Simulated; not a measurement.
**H3OF: field gradients against cell size**

Reference cell: an entry of the Crystallography Open Database (COD), its atoms then relaxed with PBE in this cell.

Space group Pnma (No. 62); a = 6.2100, b = 4.1720, c = 6.1950 Å.

```csv
site,Wyckoff,site symmetry,x,y,z
H1,8d,1,0.3883,0.4540,0.2647
H9,4c,.m.,0.3027,0.2500,0.0476
O,4c,.m.,0.4138,0.2500,0.1728
F,4c,.m.,0.3518,0.7500,0.3771
```

One atom of each set is listed.

Level of theory: DFT, PBE, plane waves and PAW, scalar-relativistic, 420 eV cutoff, Γ-centred 4×5×4 k-points, Fermi–Dirac smearing 0.02 eV.

The cell is scaled uniformly, and the ions relax again at each size.

(1) How do the gradients (10²¹ V/m²) respond?

Answers

(1) 

| V/V₀ | H1 V_zz (η) | H9 V_zz (η) | O V_zz (η) | F V_zz (η) |
| --- | --- | --- | --- | --- |
| 0.98 | 1.89 (0.15) | 1.84 (0.18) | -11.52 (0.03) | -6.80 (0.00) |
| 0.99 | 1.89 (0.15) | 1.84 (0.18) | -11.57 (0.03) | -6.83 (0.01) |
| 1.00 | 1.89 (0.15) | 1.84 (0.18) | -11.62 (0.03) | -6.87 (0.03) |
| 1.02 | 1.89 (0.16) | 1.83 (0.19) | -11.74 (0.04) | -6.91 (0.06) |
| 1.03 | 1.90 (0.16) | 1.82 (0.19) | -11.83 (0.05) | -6.94 (0.06) |

Logarithmic slopes d ln|V_zz|/d ln V over the series, for the sites that change steadily: O 0.5, F 0.4. Point charges on a uniformly scaled lattice would give −1; atoms that shift within the cell as it changes, and charge that moves in the bonds, make the difference.

Cost: 5 timed runs behind this (inputs of 20 atoms) took 17 to 28 s of wall time each (median 20 s), on one thread of Intel Xeon 6975P-C (Granite Rapids). Launch command: `dft run input.yaml --threads 1 --pin off --max-ram 3072MiB --backend cpu --events-out ev --progress --plain --runs-dir out`. The hosts were shared, so the times are rough. The program was a development build.
